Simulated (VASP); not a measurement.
## RbH under changes of volume

One of the cells (28.053 Å³/atom); the others are scaled copies at fixed shape and fractional positions:

```
Rb H
1.0
     0.00000    3.03849    3.03849
     3.03849    0.00000    3.03849
     3.03849    3.03849    0.00000
Rb H
1 1
Direct
  0.00000 0.00000 0.00000
  0.50000 0.50000 0.50000
```

| Property | Result |
| --- | --- |
| Program | VASP 6.6.1 |
| Functional | PBE |
| Potentials or basis | VASP PAW PBE potentials, release 64 (Rb_sv, H) |
| Cutoff | 520 eV |
| k mesh | 8 × 8 × 8 |
| Occupations | fermi-dirac, width 0.05 eV |
| Spin | no spin polarisation |

| volume (Å³/atom) | energy over the lowest point (meV/atom) | pressure (GPa) | gap on the mesh (eV) |
| --- | --- | --- | --- |
| 25.852 | 5.01 | 0.9 | 2.88 |
| 26.402 | ? | ? | ? |
| 26.953 | 0.72 | 0.3 | 2.91 |
| 28.053 | 0.00 | -0.2 | 2.92 |
| 28.603 | 0.78 | -0.4 | 2.93 |
| 29.153 | 2.22 | -0.5 | 2.93 |

Q: What does the run at 26.402 Å³/atom give?

A: Energy over the lowest point 2.37 meV/atom; pressure 0.6 GPa; gap on the mesh 2.90 eV.

Worked out: A Birch-Murnaghan fit of order 3 (a polynomial in V^(-2/3)) to the other rows has its minimum at 27.74 Å³/atom with B0 = V·E''(V) = 11.4 GPa and B' = 3.9. It gives 2.38 meV/atom at 26.402 Å³/atom, against the run's 2.37, and -dE/dV = 0.6 GPa, against 0.6. A straight line through the other rows of the gap, of slope 0.415 eV per unit of ln V (its deformation potential), gives 2.89 eV, against the run's 2.90.

Energies are extrapolated to zero smearing.

A mesh can miss the band edges. Spin-orbit coupling on Rb is left out.

Timing: 6 timed runs behind this (PBE equation of state; inputs of 2 atoms) needed 12 to 19 s of wall time each (median 17 s), on one MPI rank of Intel Xeon Platinum 8488C (Sapphire Rapids). Launch command: `mpirun -np 1 vasp_std > vasp.out`. The hosts were shared with other jobs, which can slow a run.
